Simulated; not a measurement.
## A series in volume scale on CuPd

Periodic Kohn-Sham DFT of a crystal at fixed atoms, scaled to volume_scale times the given cell; pressure positive in compression, energy less spherical unpolarised free atoms, largest_vzz the field gradient of largest size among the nuclei. The results are calculated, by an electronic-structure code.

The cell before it is scaled or strained (space group Pm-3m, No. 221):
```
CELL_PARAMETERS angstrom
2.98040 0.00000 0.00000
0.00000 2.98040 0.00000
0.00000 0.00000 2.98040
ATOMIC_POSITIONS crystal
Cu 0.00000 0.00000 0.00000
Pd 0.50000 0.50000 0.50000
```

Settings of every row: method frozen-core PAW; functional PBEsol; relativity scalar; k mesh 12x12x12; filling fermi-dirac; smearing width 0.08 eV; wave cutoff 420 eV; paw set soft_2.

Atom start moment: 0 on all atoms.

Limits: PAW files made with PBE; the cell comes from a prototype or a list of computed structures and needn't be the stable phase.

| row | volume scale | V (Å³/atom) | pressure (GPa) |
| --- | --- | --- | --- |
| 1 | 0.95 | 12.575 | ? |
| 2 | 0.975 | 12.906 | 1.206 |
| 3 | 1 | 13.237 | -3.334 |
| 4 | 1.025 | 13.568 | -7.205 |
| 5 | 1.05 | 13.899 | -10.498 |

Question: what pressure should row 1 give?

Worked fit of pressure. Take u = (V_r/V)^(2/3) − 1 with V_r = 13.402 Å³ an atom, which is twice the finite (Eulerian) strain; such expansions in the strain, on which the Birch-Murnaghan equation of state is built, carry the rest volume and the bulk modulus. The shown rows have u = 0.02546, 0.00829, -0.00817, -0.02398. Least squares give pressure = −5.3414 + 235.43 × u + 852.25 × u² GPa; a straight line predicts inner rows, each left out in turn, worse (root mean square 0.33 against 0.0065 GPa). The rows lie off it by 0.001, -0.003, 0.003, -0.001. The pressure vanishes at u = 0.0211, or V = 12.99 Å³ an atom, and there the bulk modulus at fixed shape and fractions is B = −V dP/dV = (2/3)(1 + u) dP/du = 185 GPa. The withheld row has u = 0.04338, so the fit gives −5.3414 + 235.43 × (0.04338) + 852.25 × (0.04338)² = 6.475 GPa.

The calculation gave 6.525 GPa. The fit lies 0.050 GPa (0.29 % of the column's range) below it; its largest miss of a shown row is 0.003 GPa. This row lies beyond the range of the fit.

Timing: 5 timed runs behind this (inputs of 2 atoms) needed 3.6 to 13 s of wall time each (median 4 s), on one thread (processor not recorded). The program was a development build.
